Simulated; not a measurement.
# AlGaN2: random displacements

All numbers below come from an electronic-structure code, DFT PBE, scalar-relativistic, plane waves, PAW. The runs took a 420 eV cutoff, a Γ-centred 12×12×6 mesh and Gaussian smearing (0.05 eV). No spin polarisation. Energies are free energies at this smearing, counted from the undisturbed cell; pressure is positive in compression.

The starting cell (relaxed at this level; it needn't be the usual structure):

```xyz
4
Lattice="3.1722 0.0000 0.0000 -1.5861 2.7472 0.0000 0.0000 0.0000 5.1428" Properties=species:S:1:pos:R:3 pbc="T T T"
Al    3.1722    0.0000    5.1392
Ga    1.5861    0.9157    2.5574
N     1.5861    0.9157    0.5743
N     3.1722    0.0000    3.2305
```

The atoms are displaced (Å, in the unstrained cell):

| atom | ux | uy | uz |
| --- | --- | --- | --- |
| Al1 | -0.346 | 0.276 | -0.034 |
| Ga2 | 0.099 | 0.170 | -0.070 |
| N3 | 0.434 | -0.123 | 0.090 |
| N4 | -0.187 | -0.323 | 0.014 |

Strain (Voigt, engineering shear): (0.0419, -0.0055, -0.0606, 0.0935, -0.0223, 0.0419).

What are the energy change, the stress and the forces?

ΔE = 3645.7 meV/atom; stress (xx, yy, zz, yz, xz, xy; compression positive) (121.85, 84.59, 124.81, 78.64, -102.65, -88.54) GPa; gap on the mesh 1.76 eV.
```tsv
atom	Fx (eV/Å)	Fy	Fz
Al1	42.41	-27.92	-34.69
Ga2	1.03	-7.91	-3.22
N3	-41.96	26.67	32.27
N4	-1.48	9.15	5.63
```

Cost: 1 run of about 0.26 core-minutes, on Intel Xeon 6975P-C (Granite Rapids) (shared hosts).